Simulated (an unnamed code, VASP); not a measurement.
# One calculation of CdH2O2, two programs

INCAR

```
PREC     = Accurate       # precision mode
ENCUT    = 520            # plane-wave cutoff, eV
EDIFF    = 1E-6           # SCF threshold, eV
ISMEAR   = 0              # smearing method
SIGMA    = 0.05           # smearing width, eV
LREAL    = False          # projectors in reciprocal space
LASPH    = True           # aspherical terms in the spheres
NELM     = 100            # most SCF steps
ALGO     = Fast           # electronic algorithm
ISIF     = 2              # what is computed and relaxed
LWAVE    = False          # write WAVECAR
LCHARG   = True           # write CHGCAR
GGA      = PE             # functional
IVDW     = 12             # dispersion correction
LELF     = True           # ELF
LVHAR    = True         
NBANDS   = 21             # bands
```

The input KPOINTS:

```
Automatic mesh
0
Gamma
  9 9 6
```

POSCAR

```
CdH2O2
1.0
    3.6473581884      0.0000000000      0.0000000000
   -1.8236790942      2.9303647384      0.0000000000
    0.0000000000      0.0000000000      4.6429792900
Cd H O
1 2 2
Direct
    0.0000000000      0.0000000000      0.0000000000
    0.6666666667      0.3333333333      0.5509607200
    0.3333333333      0.6666666667      0.4490392800
    0.6666666667      0.3333333333      0.7593720000
    0.3333333333      0.6666666667      0.2406280000
```

Input for the unnamed code:

```yaml
crystal:
  lattice:
    - [3.6473581884, 0.0, 0.0]
    - [-1.8236790942, 2.9303647384, 0.0]
    - [0.0, 0.0, 4.64297929]
  atoms:
    - { symbol: Cd, position: [0.0, 0.0, 0.0] }
    - { symbol: H, position: [0.6666666667, 0.3333333333, 0.55096072] }
    - { symbol: H, position: [0.3333333333, 0.6666666667, 0.44903928] }
    - { symbol: O, position: [0.6666666667, 0.3333333333, 0.759372] }
    - { symbol: O, position: [0.3333333333, 0.6666666667, 0.240628] }
basis:
  ecutwfc: 420
kpoints:
  mp_grid: { grid: [9, 9, 6] }
hamiltonian:
  xc: pbe
  dispersion: d3bj
scf:
  occupations: { method: gaussian, width: 0.05 }
output:
  forces: true
  stress: true
  eigenvalues: true
```

Change from the starting cell: strain +0.0375 x Voigt [1, -1, 0, 0, 0, 0], atoms carried along.

Alike in both runs: task single point; functional PBE; dispersion D3(BJ); k mesh 9 × 9 × 6; occupations gaussian, width 0.05 eV; no spin polarisation.

|  | VASP | unnamed code |
| --- | --- | --- |
| version | VASP 6.6.1 | unnamed code |
| potentials or method | VASP PAW PBE potentials, release 64 (Cd, H, O) | scalar-relativistic, plane waves, PAW |
| plane-wave cutoff (eV) | 520 | 420 |
| valence electrons in the cell | 26 | 34 |

The unnamed code gave:

- gap on the k mesh at the Fermi level (eV): 1.71
- least direct gap on the mesh (eV): 2.04
- pressure (GPa): 1.7
- largest component of the traceless stress (GPa): 2.54
- rms of the force components (eV/Å): 0.138

**Question.** Estimate VASP's values.

**Answer.** gap on the k mesh at the Fermi level (eV): 1.70; least direct gap on the mesh (eV): 2.03; pressure (GPa): 2.5; largest component of the traceless stress (GPa): 2.84; rms of the force components (eV/Å): 0.181.

Atom by atom the forces differ by 0.048 eV/Å (rms over components). The two sets of potentials don't hold the same shells in valence.

Caveats: an odd mesh through Γ misses points on the zone boundary, where band edges often lie.
